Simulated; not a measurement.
Runs of the program on TiPd. Symmetry: Pm-3m, No. 221, cubic system. Conventional cell: a = 3.180 Å, b = 3.180 Å, c = 3.180 Å, α = 90.00°, β = 90.00°, γ = 90.00°. Around Pd (site symmetry m-3m) lie 8 Ti at 2.75 Å. Around Ti (site symmetry m-3m) lie 8 Pd at 2.75 Å.

```tsv
task	level	spin	U	cell	k mesh	cutoff (eV)	smearing	atoms under strain	hubbard projectors	double counting	points for each segment of the path	mesh quality	gap on the mesh (eV)	pressure (GPa)	relaxed volume (Å³/atom)
single point	HSE06	SOC, no magnetisation	-	as given	4 × 4 × 4	420	fermi-dirac 0.05 eV	-	-	-	-	coarse	none	-4.3	-
elastic constants	PBE	off	-	as given	6 × 6 × 6	420	fermi-dirac 0.05 eV	relaxed	-	-	-	not flagged	none	-0.9	-
single point	r2SCAN0	off	-	as given	4 × 4 × 4	500	fermi-dirac 0.05 eV	-	-	-	-	coarse	none	(a)	-
density of states	RPBE+U	off	Pd d U = 5 eV, Ti d U = 6 eV	as given	8 × 8 × 8	420	gaussian 0.01 eV	-	ortho-atomic (the default)	fll (the default)	-	not flagged	none	14.8	-
band structure	HSE03	off	-	as given	4 × 4 × 4	420	fermi-dirac 0.05 eV	-	-	-	4	coarse	none	(b)	-
elastic constants	PBEsol	off	-	as given	6 × 6 × 6	420	fermi-dirac 0.05 eV	relaxed	-	-	-	not flagged	none	-7.3	-
single point	r2SCANh	off	-	as given	4 × 4 × 4	500	fermi-dirac 0.05 eV	-	-	-	-	coarse	none	-5.0	-
single point	HF	off	-	as given	4 × 4 × 4	420	fermi-dirac 0.05 eV	-	-	-	-	coarse	none	4.1	-
single point	r2SCAN50	off	-	as given	4 × 4 × 4	500	fermi-dirac 0.05 eV	-	-	-	-	coarse	none	(d)	-
relaxation of cell and atoms	HSE06	off	-	relaxed	4 × 4 × 4	420	fermi-dirac 0.05 eV	-	-	-	-	coarse	none	0.0	15.63
relaxation of cell and atoms	HF	off	-	relaxed	4 × 4 × 4	420	fermi-dirac 0.05 eV	-	-	-	-	coarse	none	0.0	(c)
relaxation of cell and atoms	HSE03	off	-	relaxed	4 × 4 × 4	420	fermi-dirac 0.05 eV	-	-	-	-	coarse	none	0.0	15.67
```

Alike in all rows: potentials or basis built-in PAW.

Task: Estimate the missing entries.

Result: (a) -6.7; (b) -4.0; (c) 16.45; (d) -8.6.

Caveats: some runs use coarse meshes; the PAW data sets come from PBE, with cores solved anew for the run's functional, which leaves a small shift of forces and pressure (some runs); the thresholds are loose for stress (some runs); the plane-wave basis is chosen anew once the cell has moved, so the energies of steps on either side of that aren't comparable (some runs); the elastic tensor has a negative eigenvalue, so either the cell is unstable as it stands or the mesh is too thin (some runs); U without spin polarisation on a metal has little footing (some runs); the U is typed as a test and isn't derived for this compound (some runs); the cell is more than 3 GPa from zero pressure, which shifts response properties (some runs).

A k mesh can miss the band edges, and rows without SOC leave out spin-orbit coupling on Pd.

A gap of «none» marks a metal or a gap under the smearing width.

Run times: 12 timed runs behind this (inputs of 2 atoms) took 2.2 to 56 s of wall time each (median 19 s), on 2 threads of various AMD EPYC and Intel Xeon processors. Of these: PBE elastic-constant run, 3.3 s; HF single point, 9.6 s; r2SCAN50 single point, 15 s; HSE03 cell relaxation, 29 s; HSE06 cell relaxation, 30 s; HSE06 single point with spin-orbit coupling, 56 s. Launch command: `dft run input.yaml --threads 2 --pin off --max-ram 5632MiB --backend cpu --events-out ev --progress --plain --runs-dir out`. This isn't a like-for-like benchmark. The hosts were shared, and the program was a development build.
